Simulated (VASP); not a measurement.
# SiO₂: electron localisation function

SiO₂, P3_121 (no. 152), 9 atoms in the cell. PBE, electron localisation function; PAW potentials Si, O (PBE set).

## Input

INCAR:
```
SYSTEM = SiO2
PREC     = Accurate       ! precision mode
ENCUT    = 700            ! plane-wave cutoff, eV
EDIFF    = 1E-6           ! SCF threshold, eV
ISMEAR   = 0              ! smearing method
SIGMA    = 0.02           ! smearing width, eV
LASPH    = .TRUE.         ! aspherical terms in the spheres
LREAL    = .FALSE.        ! projectors in reciprocal space
ALGO     = Normal         ! electronic algorithm
NELM     = 120            ! most SCF steps
LWAVE    = .FALSE.        ! write WAVECAR
LCHARG   = .FALSE.        ! write CHGCAR
NBANDS   = 34             ! bands
GGA      = PE             ! functional
LELF     = .TRUE.         ! ELF
NPAR     = 1             
```

KPOINTS:
```
Automatic mesh
0
Gamma
  9 9 7
  0 0 0
```

POSCAR:
```
SiO2
1.0
    4.9149661767      0.0000000000      0.0000000000
   -2.4574830884      4.2564855678      0.0000000000
    0.0000000000      0.0000000000      5.4313011400
Si O
3 6
Direct
    0.4689114100      0.0000000000      0.3333333333
    0.0000000000      0.4689114100      0.6666666667
    0.5310885900      0.5310885900      0.0000000000
    0.8558288200      0.5866057100      0.8817756867
    0.7307768900      0.1441711800      0.5484423533
    0.4133942900      0.2692231100      0.2151090200
    0.1441711800      0.7307768900      0.4515576467
    0.5866057100      0.8558288200      0.1182243133
    0.2692231100      0.4133942900      0.7848909800
```

Commands:
```
cat potpaw_PBE.64/Si/POTCAR potpaw_PBE.64/O/POTCAR > POTCAR
mpirun -np 4 vasp_std > vasp.out
```

## Result

- Largest ELF outside the core and semicore shells: 0.870
- Largest ELF farther than 0.7 Å from a nucleus: 0.860

ELF midway between the nearest atoms of each pair of elements:

| Atoms | Distance (Å) | ELF |
|---|---|---|
| Si-O | 1.612 | 0.850 |

ELF along the shortest bond, outside the cores:

| Distance from the first atom (Å) | ELF |
|---|---|
| 0.48 | 0.543 |
| 0.56 | 0.693 |
| 0.64 | 0.778 |
| 0.73 | 0.825 |
| 0.81 | 0.850 |
| 0.89 | 0.859 |
| 0.97 | 0.856 |
| 1.05 | 0.838 |
| 1.13 | 0.797 |

VASP 6.6.1 took 60 s on 4 cores (Intel Xeon 6975P-C (Granite Rapids)), a shared host.
